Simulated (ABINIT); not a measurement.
Runs of ABINIT 10.8.3 (patched build) on TaP. It takes space group I4_1md (No. 109, tetragonal). The conventional cell has a = 3.325 Å, b = 3.325 Å, c = 11.401 Å, α = 90.00°, β = 90.00°, γ = 90.00°. Ta (site symmetry 2mm) is surrounded by 6 P at 2.53 to 2.54 Å. Around P (site symmetry 2mm) lie 6 Ta at 2.53 to 2.54 Å. The cell is a database's computed one.

```csv
level,potentials or basis,k mesh,cutoff (eV),share of exact exchange,most SCF steps,mesh quality,gap on the mesh (eV),largest force (eV/Å)
HSE06,SPMS NC PBE v1.0,3 × 3 × 3,381,0.15,60,coarse,0.56,0.06
PBE,PseudoDojo NC SR PBE v0.4.1 standard,8 × 8 × 8,707,-,-,not flagged,none,0.01
HSE06,SPMS NC PBE v1.0,3 × 3 × 3,381,0.25,60,coarse,0.61,0.06
HSE06,SPMS NC PBE v1.0,3 × 3 × 3,381,0.05,60,coarse,(b),(a)
```

Alike in all rows: task single point; no spin polarisation; cell as given; smearing fermi-dirac 0.05 eV.

Problem. Estimate the missing entries.

Solution. (a) 0.07; (b) 0.51.

Caveats: some runs use coarse meshes; exact exchange is summed on a coarse mesh, which widens gaps by tenths of an eV (some runs); Libxc's HSE differs a little from that of other programs (some runs); the potentials were made for another functional, which shifts forces and pressure (some runs); spin-orbit coupling is left out, which moves the levels of the heavy elements (some runs); an odd mesh through Γ misses points on the zone boundary, where band edges often lie (some runs).

A k mesh can miss the band edges, and the runs leave out spin-orbit coupling on Ta.

A gap of «none» marks a metal or a gap under the smearing width.

Wall-clock times with 4 atoms in the input, where recorded: PBE single point, 90 s on 4 MPI ranks of Intel Xeon Platinum 8375C (Ice Lake); HSE06 single point, 16 min on 4 MPI ranks of Arm Neoverse N1. Launch command: `mpirun --bind-to none -np 4 abinit run.abi > log 2>&1`. The times give a sense of scale, and aren't a controlled comparison. The hosts were shared with other jobs, which can slow a run.
